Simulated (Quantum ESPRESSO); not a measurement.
A calculation with Quantum ESPRESSO 7.5 of DySb (native input, structure typed inline):

The input pw.in:

```
&CONTROL
  calculation = 'scf'
  prefix = 'pwscf'
  outdir = './tmp'
  pseudo_dir = './pseudo'
  tprnfor = .true.
  tstress = .true.
  disk_io = 'low'
/
&SYSTEM
  ibrav = 0
  nat = 2
  ntyp = 2
  ecutwfc = 55
  ecutrho = 440
  nbnd = 28
  input_dft = 'pbesol'
  occupations = 'smearing'
  smearing = 'fd'
  degauss = 0.00367493
  nspin = 2
  starting_magnetization(1) = 0.25
  starting_magnetization(2) = 0
/
&ELECTRONS
  conv_thr = 4d-10
  electron_maxstep = 120
  mixing_beta = 0.3
/
ATOMIC_SPECIES
Dy   162.5000 Dy.paw.z_20.atompaw.wentzcovitch.v1.2.upf
Sb   121.7600 sb_pbe_v1.4.uspp.F.UPF
CELL_PARAMETERS angstrom
   0.0000000000    3.0765000000    3.0765000000
   3.0765000000    0.0000000000    3.0765000000
   3.0765000000    3.0765000000    0.0000000000
ATOMIC_POSITIONS crystal
Dy     0.0000000000    0.0000000000    0.0000000000
Sb     0.5000000000    0.5000000000    0.5000000000
K_POINTS automatic
8 8 8 0 0 0
```

pp_density.in

```
&INPUTPP
  prefix = 'pwscf'
  outdir = './tmp'
  filplot = 'density.dat'
  plot_num = 0
/
&PLOT
  nfile = 1
  filepp(1) = 'density.dat'
  iflag = 3
  output_format = 6
  fileout = 'density.cube'
/
```

Contents of pp_potential.in:

```
&INPUTPP
  prefix = 'pwscf'
  outdir = './tmp'
  filplot = 'potential.dat'
  plot_num = 11
/
&PLOT
  nfile = 1
  filepp(1) = 'potential.dat'
  iflag = 3
  output_format = 6
  fileout = 'potential.cube'
/
```

File pp_spin.in:

```
&INPUTPP
  prefix = 'pwscf'
  outdir = './tmp'
  filplot = 'spin.dat'
  plot_num = 6
/
&PLOT
  nfile = 1
  filepp(1) = 'spin.dat'
  iflag = 3
  output_format = 6
  fileout = 'spin.cube'
/
```

Potentials or basis: SSSP 1.3 efficiency PBE.

Launch:

```console
$ OMP_NUM_THREADS=1 mpirun -n 2 pw.x -nk 2 -in pw.in > pw.out
$ OMP_NUM_THREADS=1 mpirun -n 1 pp.x -in pp_density.in > pp_density.out
$ OMP_NUM_THREADS=1 mpirun -n 1 pp.x -in pp_potential.in > pp_potential.out
$ OMP_NUM_THREADS=1 mpirun -n 1 pp.x -in pp_spin.in > pp_spin.out
```

Task: Write the same calculation in another form: ASE script, Cartesian positions.

Result: As run:

Contents of run.py:

```python
import numpy as np
from ase.calculators.espresso import Espresso, EspressoProfile
from ase.io import read

atoms = read('DySb.xyz')
atoms.set_initial_magnetic_moments([5.0, 0.0])

input_data = {
    'control': {'calculation': 'scf', 'prefix': 'pwscf', 'outdir': './tmp', 'tprnfor': True, 'tstress': True, 'disk_io': 'nowf'},
    'system': {'ecutwfc': 55.0, 'ecutrho': 440.0, 'nbnd': 28, 'input_dft': 'pbesol', 'occupations': 'smearing', 'smearing': 'fd', 'degauss': 0.00367493, 'nspin': 2},
    'electrons': {'conv_thr': 4e-10, 'electron_maxstep': 120, 'mixing_beta': 0.3},
}
pseudopotentials = {'Dy': 'Dy.paw.z_20.atompaw.wentzcovitch.v1.2.upf', 'Sb': 'sb_pbe_v1.4.uspp.F.UPF'}
profile = EspressoProfile(command='mpirun -n 2 pw.x -nk 2', pseudo_dir='pseudo')
dft = Espresso(profile=profile, input_data=input_data, pseudopotentials=pseudopotentials, kpts=(8, 8, 8), koffset=(0, 0, 0))
atoms.calc = dft

print(f'energy {atoms.get_potential_energy():.8f} eV')
print('forces (eV/A)')
print(np.round(atoms.get_forces(), 6))
print('stress (eV/A^3, Voigt)')
print(np.round(atoms.get_stress(), 8))
print(f'Fermi level {dft.get_fermi_level():.4f} eV')
```

Contents of DySb.xyz:

```xyz
2
Lattice="0.0000000000 3.0765000000 3.0765000000 3.0765000000 0.0000000000 3.0765000000 3.0765000000 3.0765000000 0.0000000000" Properties=species:S:1:pos:R:3 pbc="T T T"
Dy     0.0000000000      0.0000000000      0.0000000000
Sb     3.0765000000      3.0765000000      3.0765000000
```

Potentials or basis: SSSP 1.3 efficiency PBE.

Run with:

```console
$ OMP_NUM_THREADS=1 python run.py
```

Both were run:

|  | native input, structure typed inline | ASE script, Cartesian positions |
| --- | --- | --- |
| Pressure | -0.4 GPa | -0.4 GPa |
| Band gap on the k mesh | none (metal or under the smearing width) | none (metal or under the smearing width) |
| Net moment | 4.88 μB per cell | 4.88 μB per cell |
| Absolute moment | 4.88 μB per cell | 4.88 μB per cell |
| Site moments | Dy +4.78; Sb +0.01 μB | Dy +4.78; Sb +0.01 μB |
| Valence electrons inside the program's atomic spheres | Dy 17.81; Sb 13.33 | Dy 17.81; Sb 13.33 |

Keys that steer only the numerical path or the files written may differ.

Caveat: the potentials were made for another functional, which shifts forces and pressure; the magnetic or orbital state may not be the lowest; spin-orbit coupling is left out, which moves the levels of the heavy elements; without U or exact exchange the f levels are misplaced, which can close gaps and shift moments and volumes.

Time and hardware: of two timed runs behind this (PBEsol single point; inputs of 2 atoms), the shorter needed 2 min of wall time and the longer 2.2 min, on 2 MPI ranks of Arm Neoverse V2. The hosts were shared with other jobs, which can slow a run.
